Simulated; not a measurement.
## Formation energy of NiS

The computed numbers are results of r²SCAN, scalar-relativistic (collinear spin) in a plane-wave PAW code at 500 eV, 10×10×10 k-mesh, Gaussian smearing of 0.05 eV. The datasets are the program's generated set soft_2.

The chain of runs began from a cell as deposited in COD, expanded in volume.

Symmetry: R3m, No. 160, trigonal system. Conventional cell: a = 9.508 Å, b = 9.508 Å, c = 3.128 Å, α = 90.00°, β = 90.00°, γ = 120.00°. Ni (site symmetry m) is surrounded by 5 S at 2.25 to 2.35 Å and 2 Ni at 2.50 Å. Around S (site symmetry m) lie 5 Ni at 2.25 to 2.35 Å. (Shells end 15 % past the nearest neighbour.)

The elements were computed in their standard states with the same datasets, cutoff and functional. Absolute energies hang on the potentials; compare differences alone.

Energy of the relaxed cell (6 atoms, smearing extrapolated to zero): -20256.028 eV. Elements, in eV/atom: Ni -5845.289, S -905.816.

Q: What is the formation energy?

A: [-20256.028 − (3 × -5845.289 + 3 × -905.816)] / 6 = -0.45 eV/atom, or -44 kJ per mole of atoms.

The value is for 0 K, without zero-point energy. Uncorrected semilocal values for oxides, chalcogenides and halides often miss by tenths of an eV an atom. A negative value shows stability against the elements alone, not against other compounds or structures.

The starting moments died out; a magnetic state reached from other starts isn't excluded. No antiparallel order was tried, and in such compounds it can hold moments and open a gap where a parallel start collapses.

Cost: the r2SCAN single point behind this (6 atoms in its input) needed 5.9 min of wall time on 4 threads of Arm Neoverse V2, with a peak memory of 2.2 GiB. Launch command: `dft run input.yaml --threads 4 --pin off --max-ram 7168MiB --backend cpu --events-out ev --progress --plain --runs-dir out`. The host was shared, and the program was a development build.
